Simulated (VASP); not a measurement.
Set up this calculation in VASP 6.6.1, as the native input.

```
Task                   : single point
Functional             : PBE
Potentials or basis    : VASP PAW PBE potentials, release 64 (La, As)
Cutoff                 : 520 eV
k mesh                 : 8 × 8 × 8
Occupations            : fermi-dirac, width 0.05 eV
Spin                   : no spin polarisation
Further INCAR settings : ALGO = Normal; EDIFF = 1e-07; NBANDS = 15
```

The structure of LaAs lies in POSCAR:

```
LaAs
1.0
    0.0000000000      3.0755000000      3.0755000000
    3.0755000000      0.0000000000      3.0755000000
    3.0755000000      3.0755000000      0.0000000000
La As
1 1
Direct
    0.5000000000      0.5000000000      0.5000000000
    0.0000000000      0.0000000000      0.0000000000
```

These files were run (other wordings do the same):

INCAR

```
SYSTEM = LaAs
  PREC = Accurate
  ENCUT = 520
  EDIFF = 1E-7
  ISMEAR = -1
  SIGMA = 0.05
  LREAL = .False.
  LASPH = .True.
  NELM = 100
  ALGO = Normal
  ISIF = 2
  LWAVE = .False.
  LCHARG = .False.
  GGA = PE
  NBANDS = 15
```

KPOINTS

```
Automatic mesh
0
Gamma
  8 8 8
  0 0 0
```

Potentials or basis: VASP PAW PBE potentials, release 64 (La, As).

Launch:

```bash
$ cat potpaw_PBE.64/La/POTCAR potpaw_PBE.64/As/POTCAR > POTCAR
$ mpirun -np 1 vasp_std > vasp.out
```

It gave:

- Pressure: 1.4 GPa
- Band gap on the k mesh: none (metal or under the smearing width)

It took 18 s on 1 thread of Intel(R) Xeon(R) Platinum 8488C (Sapphire Rapids) (shared host), peak memory 0.19 GiB.
